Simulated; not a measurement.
YRh: a run of the program with trial settings.

```yaml
crystal:
  lattice:
    - [3.407, 0.0, 0.0]
    - [0.0, 3.407, 0.0]
    - [0.0, 0.0, 3.407]
  atoms:
    - { symbol: "Y", position: [0.5, 0.5, 0.5] }
    - { symbol: Rh, position: [0.0, 0.0, 0.0] }
basis:
  ecutwfc: 420
kpoints:
  mp_grid: { kspacing: 1.3 }
hamiltonian:
  xc: pbe
scf:
  occupations: { method: gaussian, width: 0.1 }
output:
  forces: true
  stress: false
  eigenvalues: true
```

Command:

```bash
dft run input.yaml --threads 1 --pin off --max-ram 1331MiB --backend cpu --events-out ev --progress --plain --runs-dir out
```

From the log (HF is the Harris–Foulkes energy, dr2 the density residual in eV):

```text
Pseudopotential: Y, paw, valence charge 11, recommended cutoff 420 eV (normal)
Pseudopotential: Rh, paw, valence charge 17, recommended cutoff 420 eV (normal)
Crystal: 2 atoms, lattice volume = 39.547 Å³
Basis set: ecut = 420 eV, 751 PW (Γ), exchange–correlation on 48×48×48 points (8 copies of the dense FFT grid, shifted against one another)
Bands: 18, of which v1, the nominal top of the filled ones, is band 14 counted from 1 (13 counted from 0)
Symmetry: 48 space group operations
Space group: Pm-3m (ITA 221), of the structure as read, at distance tolerance 3.4e-5 Å
k-points: 4 of 8
Initial density: superposition of atomic densities, corrected by the library's trained network
SCF iter   1: HF=-10252.314498 eV  Δρ=2.39e-2  dr2=2.58e-1
SCF iter   2: HF=-10252.276843 eV  Δρ=7.83e-3  dr2=2.78e-2
SCF iter   3: HF=-10252.274815 eV  Δρ=2.91e-3  dr2=3.25e-3
SCF iter   4: HF=-10252.274467 eV  Δρ=3.54e-4  dr2=2.76e-5
SCF iter   5: HF=-10252.274491 eV  Δρ=1.08e-4  dr2=1.91e-6
SCF iter   6: HF=-10252.274491 eV  Δρ=3.11e-5  dr2=5.74e-7
SCF iter   7: F=-10252.274491 eV  HF=-10252.274491 eV  Δρ=1.59e-6  dr2=5.44e-10
SCF 1 converged in 7 iterations: F = -10252.274491 eV  dr2 = 5.44e-10
SCF converged after 7 iterations
Free energy (F): -10252.274491 eV
E sigma→0 (E₀):  -10252.261348 eV
Entropy (-TS):   -0.026288 eV (-13.144 meV/atom)
Fermi energy:    16.027885 eV
--- Forces (eV/Å), atoms counted from 1 ---
  atom   1  Y     -0.00000000    -0.00000000    -0.00000000
  atom   2  Rh     0.00000000    -0.00000000     0.00000000
```

The inputs are trials, many of them unsound on purpose. Their numbers show the effect of the settings and aren't properties of the material.

Of two timed runs behind this (PBE single point; inputs of 2 atoms), the shorter needed 1.4 s of wall time and the longer 2.1 s, on one thread (processor not recorded). The program was a development build.
